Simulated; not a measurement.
The system is NbRh.

```
Rh Nb
1.0
     2.84200    0.00000    0.00000
     0.00000    2.84200    0.00000
     0.00000    0.00000    3.80900
Rh Nb
1 1
Direct
  0.50000 0.50000 0.50000
  0.00000 0.00000 0.00000
```

```yaml
Program: an electronic-structure code
Task: relaxation of cell and atoms
Functional: revPBE
Potentials_or_basis: built-in PAW
Cutoff: "420 eV (not typed: the program's choice for these potentials)"
k_mesh: 9 × 9 × 7
Occupations: fermi-dirac, width 0.05 eV
Spin: no spin polarisation
```

At the start: volume 15.38 Å³/atom.

**Question.** Where does the relaxation end?

**Answer.** It ends after 4 steps and the volume is 16.04 Å³/atom (+4.3 %); space group P4/mmm (No. 123, to 0.05 Å).

The path:
```csv
step,energy change (eV),largest force (eV/Å),volume (Å³)
1,0.0000,0.0000,30.77
2,-0.0415,0.0000,32.13
3,-0.0416,0.0000,32.08
4,-0.0422,0.0000,32.08
```

Final structure:
```
Rh Nb
1.0
     2.86889    0.00000    0.00000
     0.00000    2.86889    0.00000
     0.00000    0.00000    3.89736
Rh Nb
1 1
Direct
  0.50000 0.50000 0.50000
  0.00000 0.00000 0.00000
```

Caveat: the plane-wave basis is chosen anew once the cell has moved, so the energies of steps on either side of that aren't comparable; the PAW data sets come from PBE, with cores solved anew for the run's functional, which leaves a small shift of forces and pressure.

Cost: a run of the revPBE cell relaxation behind this (2 atoms in its input) took 6.5 s of wall time on 2 threads of Arm Neoverse V1, with a peak memory of 0.33 GiB. Launch command: `dft run input.yaml --threads 2 --pin off --max-ram 5632MiB --backend cpu --events-out ev --progress --plain --runs-dir out`. The host was shared, so the time is rough. The program was a development build.
